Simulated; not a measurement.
The system is HgTe (Coloradoite).

```
Hg Te
1.0
     0.00000    3.21450    3.21450
     3.21450    0.00000    3.21450
     3.21450    3.21450    0.00000
Hg Te
1 1
Direct
  0.00000 0.00000 0.00000
  0.75000 0.75000 0.75000
```

| Quantity | Value |
| --- | --- |
| Program | unnamed code |
| Task | relaxation of cell and atoms |
| Functional | RPBE |
| Potentials or basis | built-in PAW |
| Cutoff | 420 eV (not typed: the program's choice for these potentials) |
| k mesh | 7 × 7 × 7 |
| Occupations | fermi-dirac, width 0.05 eV |
| Spin | no spin polarisation |

At the start: volume 33.22 Å³/atom.

Task: How do energy, volume and symmetry change on relaxing?

Result: It ends after 5 steps and the volume is 38.59 Å³/atom (+16.2 %); space group F-43m (No. 216, to 0.05 Å).

The path:
| step | energy change (eV) | largest force (eV/Å) | volume (Å³) |
| --- | --- | --- | --- |
| 1 | 0.0000 | 0.0000 | 66.43 |
| 2 | -0.1787 | 0.0000 | 76.63 |
| 3 | -0.1789 | 0.0000 | 77.03 |
| 4 | -0.1789 | 0.0000 | 77.18 |
| 5 | -0.1806 | 0.0000 | 77.18 |

Final structure:
```yaml
crystal:
  lattice:
    - [0.00000, 3.37922, 3.37922]
    - [3.37922, 0.00000, 3.37922]
    - [3.37922, 3.37922, 0.00000]
  atoms:
    - { symbol: Hg, position: [0.00000, 0.00000, 0.00000] }
    - { symbol: Te, position: [0.75000, 0.75000, 0.75000] }
```

Caveat: the volume moved by over 15 %; the plane-wave basis is chosen anew once the cell has moved, so the energies of steps on either side of that aren't comparable; the volume moved by +16 % from the deposited cell, more than functionals usually miss; the PAW data sets come from PBE, with cores solved anew for the run's functional, which leaves a small shift of forces and pressure.

Run time: a run of the RPBE cell relaxation behind this (2 atoms in its input) took 8.7 s on 2 threads of Intel Xeon Platinum 8375C (Ice Lake). Command: `dft run input.yaml --threads 2 --pin off --max-ram 5120MiB --backend cpu --events-out ev --progress --plain --runs-dir out`. The host was shared with other jobs. The program was a development build.
